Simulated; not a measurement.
Crystal: SnSe2.

```xyz
3
Lattice="3.8110 0.0000 0.0000 -1.9055 3.3004 0.0000 0.0000 0.0000 6.1360" Properties=species:S:1:pos:R:3 pbc="T T T"
Sn    0.0000    0.0000    0.0000
Se    1.9055    1.1001    4.6081
Se    0.0000    2.2003    1.5279
```

Base run:

| Item | Value |
| --- | --- |
| Program | unnamed code |
| Functional | PBE |
| Potentials or basis | all-electron LAPW, scalar-relativistic |
| Cutoff | 239 eV (chosen from the basis error) |
| Basis error allowed | 0.002 eV/atom |
| k mesh | 8 × 8 × 5 |
| Occupations | fermi-dirac, width 0.05 eV |
| Spin | no spin polarisation |

Its results: band gap on the k mesh 0.81 eV, indirect (least direct gap 1.11 eV); pressure 5.5 GPa; largest force 0.785 eV/Å.

Q: After a change of settings the same cell gave: band gap on the k mesh 0.74 eV, indirect (least direct gap 1.01 eV); pressure 2.5 GPa; largest force 0.598 eV/Å. Which change was it?
A. functional from PBE to LDA
B. functional from PBE to PBEsol
C. functional from PBE to r2SCAN

A: B.

PBEsol binds more tightly than PBE, so the same cell stands under less pressure.

Caveats: spin-orbit coupling is left out, which moves the levels of the heavy elements; this functional lacks dispersion, which binds the layers, so the pressure and a relaxed spacing across them are unreliable.

Wall times with 3 atoms in the input: LDA band structure, 9.9 s; PBE band structure, 10 s; PBEsol single point, 18 s; PBEsol band structure, 34 s; r2SCAN band structure, 44 s. They ran on 2 threads of various AMD EPYC, Arm Neoverse and Intel Xeon processors. Each time covers all that its run computed. The hosts were shared, so the times are rough. The program was a development build.
